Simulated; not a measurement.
# HfGe2: how well frozen cores do

Does the method matter for HfGe2? The same cell, functional and mesh are run with full-potential LAPW, PAW on the default files and all-electron PAW on datasets made for the crystal.

Method: DFT PBE, scalar-relativistic.

**1. The system as given**

Symmetry: Cmcm, No. 63, orthorhombic system. Conventional cell: a = 3.815 Å, b = 15.004 Å, c = 3.780 Å, α = 90.00°, β = 90.00°, γ = 90.00°. Hf (site symmetry m2m) is surrounded by 10 Ge at 2.78 to 3.13 Å. Ge (site symmetry m2m) is surrounded by 4 Ge at 2.69 Å and 4 Hf at 2.87 to 2.88 Å. Ge (site symmetry m2m) has 2 Ge at 2.59 Å and 4 Hf at 2.78 Å as nearest neighbours.

As a file:

```
Hf Ge
1.0
     1.90770   -7.50200    0.00000
     1.90770    7.50200    0.00000
     0.00000    0.00000    3.77980
Hf Ge
2 4
Cartesian
  1.9077 -5.9116 2.8348
  1.9077 5.9116 0.9449
  1.9077 3.7510 2.8348
  1.9077 -3.7510 0.9449
  1.9077 -0.8852 2.8348
  1.9077 0.8852 0.9449
```

The cell is a deposited one (Crystallography Open Database entry 2310673); the temperature and pressure of the measurement aren't taken into account, and nothing was relaxed.

Atoms are numbered in the order of the input: Hf1, Hf2, Ge3, Ge4, Ge5, Ge6.

**2. Full-potential LAPW**

File input.yaml:

```yaml
crystal:
  lattice:
    - [1.9077, -7.502, 0.0]
    - [1.9077, 7.502, 0.0]
    - [0.0, 0.0, 3.7798]
  atoms:
    - { symbol: Hf, position: [0.894, 0.106, 0.75] }
    - { symbol: Hf, position: [0.106, 0.894, 0.25] }
    - { symbol: Ge, position: [0.25, 0.75, 0.75] }
    - { symbol: Ge, position: [0.75, 0.25, 0.25] }
    - { symbol: Ge, position: [0.559, 0.441, 0.75] }
    - { symbol: Ge, position: [0.441, 0.559, 0.25] }
kpoints:
  mp_grid: { grid: [8, 8, 7] }
  band_path:
    path:
      - [0.0, 0.0, 0.0]
      - [-0.5, 0.5, 0.0]
      - [-0.2661661293, 0.7338338707, 0.0]
      - [0.2661661293, 0.2661661293, 0.0]
      - [0.0, 0.0, 0.0]
      - [0.0, 0.0, 0.5]
      - [0.2661661293, 0.2661661293, 0.5]
      - [-0.2661661293, 0.7338338707, 0.5]
      - [-0.5, 0.5, 0.5]
    npoints: 8
scf:
  occupations: { method: fermi_dirac, width: 0.08 }
hamiltonian:
  xc: pbe
  pseudopotentials: { kind: all_electron, lapw: { basis_error: 0.0005 } }
output:
  forces: true
  stress: true
  eigenvalues: true
  populations: true
  dos: { projected: true, de: 0.2, e_range: [-14, 8] }
```

**3. PAW on the default files**

Changes to input.yaml since step 2:

```diff
@@ -30,3 +30,3 @@
   xc: pbe
-  pseudopotentials: { kind: all_electron, lapw: { basis_error: 0.0005 } }
+  pseudopotentials: { kind: paw }
 output:
@@ -35,3 +35,5 @@
   eigenvalues: true
+  efg: { contact_densities: true }
   populations: true
+  bader: true
   dos: { projected: true, de: 0.2, e_range: [-14, 8] }
```

**4. All-electron PAW on datasets made for the crystal**

Changes to input.yaml since step 3:

```diff
@@ -30,3 +30,3 @@
   xc: pbe
-  pseudopotentials: { kind: paw }
+  pseudopotentials: { kind: all_electron, datasets: crystal }
 output:
@@ -36,4 +36 @@
   efg: { contact_densities: true }
-  populations: true
-  bader: true
-  dos: { projected: true, de: 0.2, e_range: [-14, 8] }
```

(Steps that only read results are left out.)

Q: Predict the outcome of this session. Wanted: pressure; gap; largest force; Bader charges.

The runs gave:

```
           quantity                                               value
           pressure      LAPW 1.00, PAW 0.96, crystal datasets 1.00 GPa
         gap (LAPW)                                                none
      largest force  LAPW 0.237, PAW 0.237, crystal datasets 0.237 eV/Å
Bader charges (PAW)                   Hf1 +1.39, Ge3 -0.53, Ge5 -0.86 e
```

**Reading.** The pressure of 1.0 GPa pushes the cell to expand, with the atoms held in place. Bands cross the Fermi level: the crystal is a metal at this level. Within 0.3 eV of the Fermi level the largest projected share is Hf 5d (50 %). The projection holds only the free atom's occupied shells (Hf 6s, Hf 5d, Ge 4s, Ge 4p in this range). The field gradient at Ge5, the largest by crystal datasets, is 13.07 by PAW and 13.08 by crystal datasets (10²¹ V/m²), within 5 %. No spin–orbit coupling: at heavy atoms the gradients can be off by tens of per cent for that reason. PAW lies -0.04 GPa from LAPW in pressure. The forces differ by at most 1 meV/Å in a component, on a largest force of 0.237 eV/Å. LAPW took about 2.8 times as long as PAW (77 s against 28 s, on a shared host and with the outputs that each input asks for). Spin-orbit coupling is left out, though the cell holds Hf; in elements this heavy it can shift bands and gaps by tenths of an eV.
